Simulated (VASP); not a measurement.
# HfS2 in VASP: notebook

The runs below take HfS2 through single point, with PBE.

Program: VASP 6.6.1. These are calculated values, not measurements. Logs are shortened: lines on timing, memory, paths and dates and some standing lists are left out, and cuts for length are marked.

**1. The structure**

The cell holds a slab with vacuum, 3 atoms: a = 3.640 Å, b = 3.640 Å, c = 14.859 Å, α = 90.00°, β = 90.00°, γ = 120.00°.

**2. Single point, PBE**

Input file INCAR:

```
  ALGO = Normal
  DIPOL = 0.5 0.5 0.500
  EDIFF = 1E-5
  ENCUT = 460
  GGA = PE
  IDIPOL = 3
  ISIF = 2
  ISMEAR = 0
  LASPH = T
  LCHARG = F
  LDIPOL = T
  LREAL = F
  LVACPOTAV = T
  LVHAR = T
  LWAVE = F
  NBANDS = 22
  NELM = 120
  PREC = Accurate
  SIGMA = 0.05
```

Input file KPOINTS:

```
k-points
0
Gamma
  7 7 1
```

Input file POSCAR:

```
HfS2
1.0
    3.6396641800      0.0000000000      0.0000000000
   -1.8198320900      3.1520416400      0.0000000000
    0.0000000000      0.0000000000     14.8588062136
S Hf
2 1
Direct
    0.6666666667      0.3333333333      0.4038009456
    0.3333333333      0.6666666667      0.5961990544
    0.0000000000      0.0000000000      0.5000000000
```

Potentials or basis: VASP PAW PBE potentials, release 64 (S, Hf_pv).

Started as:

```bash
cat potpaw_PBE.64/S/POTCAR potpaw_PBE.64/Hf_pv/POTCAR > POTCAR
mpirun -np 1 vasp_std > vasp.out
```

OUTCAR:

```text
EDIFF = 1E-5
   ENCUT = 460
   GGA = PE
   ISIF = 2
   ISMEAR = 0
   LASPH = T
   LREAL = F
   NELM = 120
   PREC = Accurate

 Found      8 irreducible k-points:

 Following reciprocal coordinates:
            Coordinates               Weight
  0.000000  0.000000  0.000000      1.000000
  0.142857  0.000000  0.000000      6.000000
  0.285714  0.000000  0.000000      6.000000
  0.428571  0.000000  0.000000      6.000000
  0.142857  0.142857  0.000000      6.000000
  0.285714  0.142857  0.000000     12.000000
   k-points           NKPTS =      8   k-points in BZ     NKDIM =      8   number of bands    NBANDS=     22
   number of dos      NEDOS =    301   number of ions     NIONS =      3
   total plane-waves  NPLWV =  84672
   dimension x,y,z NGX =    28 NGY =   28 NGZ =  108
   dimension x,y,z NGXF=    56 NGYF=   56 NGZF=  216
   ions per type =               2   1
   NGX,Y,Z   is equivalent  to a cutoff of  12.79, 12.79, 12.08 a.u.
   NGXF,Y,Z  is equivalent  to a cutoff of  25.58, 25.58, 24.17 a.u.
 SYSTEM =  unknown system
   PREC   = accura    normal or accurate (medium, high low for compatibility)
   ISTART =      0    job   : 0-new  1-cont  2-samecut
   ICHARG =      2    charge: 1-file 2-atom 10-const
   ISPIN  =      1    spin polarized calculation?
   LNONCOLLINEAR =      F non collinear calculations
   LSORBIT =      F    spin-orbit coupling
   LASPH  =      T    aspherical Exc in radial PAW
   ENCUT  =  460.0 eV  33.81 Ry    5.81 a.u.   6.36  6.36 25.98*2*pi/ulx,y,z
   NELM   =    120;   NELMIN=  2; NELMDL= -5     # of ELM steps
   EDIFF  = 0.1E-04   stopping-criterion for ELM
   LREAL  =      F    real-space projection
   EDIFFG = 0.1E-03   stopping-criterion for IOM
   NSW    =      0    number of steps for IOM
   IBRION =     -1    ionic relax: 0-MD 1-quasi-New 2-CG
   NFREE  =      0    steps in history (QN), initial steepest desc. (CG)
   ISIF   =      2    stress and relaxation
   ISYM   =      2    0-nonsym 1-usesym 2-fastsym
   POTIM  = 0.5000    time-step for ionic-motion
   TEBEG  =    0.0;   TEEND  =   0.0 temperature during run
   PSTRESS=    0.0 pullay stress
   NELECT =      22.0000    total number of electrons
   NUPDOWN=      -1.0000    fix difference up-down
   EMIN   =  10.00;   EMAX   =-10.00  energy-range for DOS
   EFERMI =   0.00;   METHOD = LEGACY
   ISMEAR =     0;   SIGMA  =   0.05  broadening in eV -4-tet -1-fermi 0-gaus
   EFERMI_NEDOS =   21; number of points for ismear=-14 and -15
   IALGO  =     38    algorithm
   IMIX   =      4    mixing-type and parameters
     AMIX     =   0.40;   BMIX     =  1.00
     AMIX_MAG =   1.60;   BMIX_MAG =  1.00
  volume/ion in A,a.u.               =      56.82       383.45
  Fermi-wavevector in a.u.,A,eV,Ry     =   0.827313  1.563395  9.312470  0.684447
  Thomas-Fermi vector in A             =   1.939496
   LORBIT       =      0    0 simple, 1 ext, 2 COOP (PROOUT), +10 PAW based schemes
   GGA     = PE    functional components
   LHFCALC =     F    Hartree Fock is set to
   AEXX    =    0.0000 exact exchange contribution
   IVDW    =     0    specifies the selected vdW correction
   LEPSILON=     F    determine dielectric tensor
   LRPA    =     F    only Hartree local field effects (RPA)
 non-spin polarized calculation
 Gauss-broadening in eV      SIGMA  =   0.05
  energy-cutoff  :      460.00
  volume of cell :      170.47
 maximum number of plane-waves:      3847
 NGX is ok and might be reduce to    28
   NGX = 13   NGY = 13   NGZ = 51

 dipolmoment           0.000000      0.000000     -0.000000 electrons x Angstroem

 number of electron      21.9999999 magnetization

 dipolmoment           0.000000      0.000000      0.000000 electrons x Angstroem

 Free energy of the ion-electron system (eV)
  ---------------------------------------------------
  ext. energy  EPLUGINS =         0.00000000
  ---------------------------------------------------
  free energy    TOTEN  =       -22.91639918 eV

  energy without entropy =      -22.91639918  energy(sigma->0) =      -22.91639918

 E-fermi :  -2.3586     XC(G=0):  -4.4253

 val. band max:       -2.6506758887   @ k =   0.0000   0.0000   0.0000
 cond. band min:      -1.2761484570   @ k =   0.4286   0.0000   0.0000
 fundamental gap:      1.3745274317
 Fermi energy:        -2.3585765245

 k-point     1 :       0.0000    0.0000    0.0000
  band No.  band energies     occupation
      1     -33.2793      2.00000
      2     -33.1633      2.00000
      3     -33.1633      2.00000
      4     -15.4638      2.00000
      5     -14.0289      2.00000
      6      -6.6679      2.00000
[... 14 lines left out ...]
     21       6.0473      0.00000
     22       6.9693      0.00000

 k-point     2 :       0.1429    0.0000    0.0000
  band No.  band energies     occupation
      1     -33.2724      2.00000
      2     -33.1993      2.00000
      3     -33.1714      2.00000
      4     -15.2347      2.00000
      5     -14.0490      2.00000
      6      -6.4249      2.00000
[... 14 lines left out ...]
     21       6.1860      0.00000
     22       6.6812      0.00000

 k-point     3 :       0.2857    0.0000    0.0000
  band No.  band energies     occupation
      1     -33.2797      2.00000
      2     -33.2562      2.00000
      3     -33.1895      2.00000
      4     -14.6887      2.00000
      5     -14.0732      2.00000
      6      -6.3530      2.00000
[... 14 lines left out ...]
     21       6.1353      0.00000
     22       7.4763      0.00000

 k-point     4 :       0.4286    0.0000    0.0000
  band No.  band energies     occupation
      1     -33.3422      2.00000
      2     -33.2439      2.00000
      3     -33.2040      2.00000
      4     -14.3534      2.00000
      5     -13.9081      2.00000
      6      -7.2135      2.00000
[... 14 lines left out ...]
     21       7.1139      0.00000
     22       7.4744      0.00000

 k-point     5 :       0.1429    0.1429    0.0000
  band No.  band energies     occupation
      1     -33.2612      2.00000
      2     -33.2520      2.00000
      3     -33.1896      2.00000
      4     -14.8381      2.00000
      5     -14.0784      2.00000
      6      -6.0760      2.00000
[... 14 lines left out ...]
     21       6.0895      0.00000
     22       6.7121      0.00000

 k-point     6 :       0.2857    0.1429    0.0000
  band No.  band energies     occupation
      1     -33.3128      2.00000
      2     -33.2472      2.00000
      3     -33.2162      2.00000
      4     -14.3339      2.00000
      5     -14.0563      2.00000
      6      -6.6377      2.00000
[... 14 lines left out ...]
     21       6.8177      0.00000
     22       7.4947      0.00000

 [... further k-points ...]

------------------------ aborting loop because EDIFF is reached ----------------------------------------

  FORCE on cell =-STRESS in cart. coord.  units (eV):
  Direction    XX          YY          ZZ          XY          YZ          ZX
  --------------------------------------------------------------------------------------
  -------------------------------------------------------------------------------------
  Total        0.4286896      0.4286896      0.5368909     -0.0000000      0.0000000      0.0000000
  in kB        4.0291772      4.0291772      5.0461414     -0.0000000      0.0000000      0.0000000
  external PRESSURE =       4.3681653 kB  Pullay stress =       0.0000000 kB

 VOLUME and BASIS-vectors are now :
 -----------------------------------------------------------------------------
  energy-cutoff  :      460.00
  volume of cell :      170.47
      direct lattice vectors                 reciprocal lattice vectors
     3.639664180  0.000000000  0.000000000     0.274750623  0.158627346  0.000000000
    -1.819832090  3.152041640  0.000000000     0.000000000  0.317254692  0.000000000
     0.000000000  0.000000000 14.858806214     0.000000000  0.000000000  0.067300158

 POSITION                                       TOTAL-FORCE (eV/Angst)
 -----------------------------------------------------------------------------------
      1.81983      1.05068      6.00000         0.000000      0.000000     -0.197918
     -0.00000      2.10136      8.85881        -0.000000     -0.000000      0.197918
      0.00000      0.00000      7.42940         0.000000      0.000000      0.000000
 -----------------------------------------------------------------------------------
    total drift:                                0.000000     -0.000000      0.000000

  FREE ENERGIE OF THE ION-ELECTRON SYSTEM (eV)
  ---------------------------------------------------
  free  energy   TOTEN  =       -22.9163991814 eV

  energy  without entropy=      -22.9163991814  energy(sigma->0) =      -22.91639918

 vacuum level on the upper side and lower side of the slab         3.747         3.747
```

Run time: 18 s. Hardware: 1 thread of Intel Xeon 6975P-C (Granite Rapids), shared host; peak memory 0.26 GiB.

The run converged, but some of its settings lie outside the range that counts as converged, so its numbers aren't taken as properties of the slab.

What came out:

```
Free energy                            : -22.9164 eV
Largest force                          : 0.198 eV/Å
Band gap on the k mesh                 : 1.37 eV, indirect (least direct gap 2.09 eV)
Ionisation potential of the upper face : 6.40 eV
```

Caveat: spin-orbit coupling is left out, which moves the levels of the heavy elements.

**3. Single point, PBE**

This run uses another cell than the first one, of 68.29 Å³/atom, 1.202 times its volume.

INCAR: that of step 2 with these lines changed.

```diff
@@ -2,3 +2,3 @@
   DIPOL = 0.5 0.5 0.500
-  EDIFF = 1E-5
+  EDIFF = 1E-7
   ENCUT = 460
```

KPOINTS is that of step 2.

Input file POSCAR:

```
HfS2
1.0
    3.6396641800      0.0000000000      0.0000000000
   -1.8198320900      3.1520416400      0.0000000000
    0.0000000000      0.0000000000     17.8588062136
S Hf
2 1
Direct
    0.6666666667      0.3333333333      0.4199608815
    0.3333333333      0.6666666667      0.5800391185
    0.0000000000      0.0000000000      0.5000000000
```

Potentials or basis: VASP PAW PBE potentials, release 64 (S, Hf_pv).

Started as:

```bash
cat potpaw_PBE.64/S/POTCAR potpaw_PBE.64/Hf_pv/POTCAR > POTCAR
mpirun -np 1 vasp_std > vasp.out
```

It took 27 s on 1 thread of Intel Xeon 6975P-C (Granite Rapids), shared host; peak memory 0.29 GiB.

The run converged, but some of its settings lie outside the range that counts as converged, so its numbers aren't taken as properties of the slab.

Results:

| Quantity | Value |
| --- | --- |
| Free energy | -22.9162 eV |
| Largest force | 0.198 eV/Å |
| Band gap on the k mesh | 1.37 eV, indirect (least direct gap 2.09 eV) |
| Ionisation potential of the upper face | 6.40 eV |

Caveat: spin-orbit coupling is left out, which moves the levels of the heavy elements.

**4. Single point, PBE**

This run uses another cell than the first one, of 79.77 Å³/atom, 1.404 times its volume.

INCAR is that of step 3.

KPOINTS is that of step 3.

Input file POSCAR:

```
HfS2
1.0
    3.6396641800      0.0000000000      0.0000000000
   -1.8198320900      3.1520416400      0.0000000000
    0.0000000000      0.0000000000     20.8588062136
S Hf
2 1
Direct
    0.6666666667      0.3333333333      0.4314724394
    0.3333333333      0.6666666667      0.5685275606
    0.0000000000      0.0000000000      0.5000000000
```

Started as:

```bash
cat potpaw_PBE.64/S/POTCAR potpaw_PBE.64/Hf_pv/POTCAR > POTCAR
mpirun -np 1 vasp_std > vasp.out
```

It took 33 s on 1 thread of Intel Xeon 6975P-C (Granite Rapids), shared host; peak memory 0.33 GiB.

The run converged, but some of its settings lie outside the range that counts as converged, so its numbers aren't taken as properties of the slab.

Results:

```yaml
Free_energy: -22.9161 eV
Largest_force: 0.198 eV/Å
Band_gap_on_the_k_mesh: 1.37 eV, indirect (least direct gap 2.09 eV)
Ionisation_potential_of_the_upper_face: 6.40 eV
```

Caveat: spin-orbit coupling is left out, which moves the levels of the heavy elements.

**5. Single point, PBE**

This run uses another cell than the first one, of 68.29 Å³/atom, 1.202 times its volume.

INCAR is that of step 4.

Input file KPOINTS:

```
k-points
0
Gamma
  9 9 1
```

Input file POSCAR:

```
HfS2
1.0
    3.6396641800      0.0000000000      0.0000000000
   -1.8198320900      3.1520416400      0.0000000000
    0.0000000000      0.0000000000     17.8588062136
S Hf
2 1
Direct
    0.6666666667      0.3333333333      0.4199608815
    0.3333333333      0.6666666667      0.5800391185
    0.0000000000      0.0000000000      0.5000000000
```

Started as:

```bash
cat potpaw_PBE.64/S/POTCAR potpaw_PBE.64/Hf_pv/POTCAR > POTCAR
mpirun -np 1 vasp_std > vasp.out
```

It took 36 s on 1 thread of Intel Xeon 6975P-C (Granite Rapids), shared host; peak memory 0.31 GiB.

The run converged, but some of its settings lie outside the range that counts as converged, so its numbers aren't taken as properties of the slab.

What came out:

| Quantity | Value |
| --- | --- |
| Free energy | -22.9196 eV |
| Largest force | 0.201 eV/Å |
| Band gap on the k mesh | 1.36 eV, indirect (least direct gap 2.09 eV) |
| Ionisation potential of the upper face | 6.40 eV |

Caveat: spin-orbit coupling is left out, which moves the levels of the heavy elements.
